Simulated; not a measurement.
**CrSe2: relaxation of cell and atoms with RPBE+D4**

Crystal: CrSe2.

```xyz
3
Lattice="3.5281 0.0000 0.0000 -1.7640 3.0554 0.0000 0.0000 0.0000 5.7730" Properties=species:S:1:pos:R:3 pbc="T T T"
Se    0.0000    2.0369    1.4268
Se    1.7640    1.0185    4.3462
Cr    0.0000    0.0000    0.0000
```

The cell comes from a database or a generator and needn't be the stable form of this composition.

| Property | Result |
| --- | --- |
| Program | unnamed code |
| Task | relaxation of cell and atoms |
| Functional | RPBE |
| Dispersion | D4 |
| Potentials or basis | built-in PAW |
| Cutoff | 420 eV (not typed: the program's choice for these potentials) |
| k mesh | 9 × 9 × 5 |
| Occupations | fermi-dirac, width 0.05 eV |
| Spin | collinear spin, ferromagnetic start |
| Starting moments | [0.0, 0.0, 3.0] μB |

* Relaxed volume: 18.51 Å³/atom
* Relaxed cell: a = 3.420 Å, b = 3.420 Å, c = 5.483 Å, α = 90.00°, β = 90.00°, γ = 120.00°
* Space group after relaxing (to 0.05 Å): P-3m1 (No. 164)
* Energy gained by relaxing: 40.7 meV/atom
* Ionic steps: 7
* Pressure after relaxing: 0.0 GPa
* Net moment: 2.18 μB per cell
* Absolute moment: 3.04 μB per cell
* Site moments: Se -0.16; Cr +2.35 μB

Step by step:
| step | energy change (eV) | largest force (eV/Å) | volume (Å³) |
| --- | --- | --- | --- |
| 1 | 0.0000 | 0.2150 | 62.23 |
| 2 | -0.0923 | 0.5691 | 54.42 |
| 3 | -0.1190 | 0.1406 | 56.13 |
| 4 | -0.1229 | 0.0047 | 55.72 |
| 5 | -0.1233 | 0.0123 | 55.43 |
| 6 | -0.1234 | 0.0000 | 55.54 |
| 7 | -0.1221 | 0.0004 | 55.54 |

Final structure:
```xyz
3
Lattice="3.4198 0.0000 0.0000 -1.7099 2.9617 0.0000 0.0000 0.0000 5.4834" Properties=species:S:1:pos:R:3 pbc="T T T"
Se    0.0000    1.9744    1.4634
Se    1.7099    0.9872    4.0200
Cr    0.0000    0.0000    0.0000
```

It took 18 s on 2 threads of Intel(R) Xeon(R) 6975P-C (Granite Rapids), on a shared host, peak memory 0.53 GiB.

Caveat: the plane-wave basis is chosen anew once the cell has moved, so the energies of steps on either side of that aren't comparable; a cell with one magnetic atom can't hold antiferromagnetic order, which such compounds often take; the PAW data sets come from PBE, with cores solved anew for the run's functional, which leaves a small shift of forces and pressure.
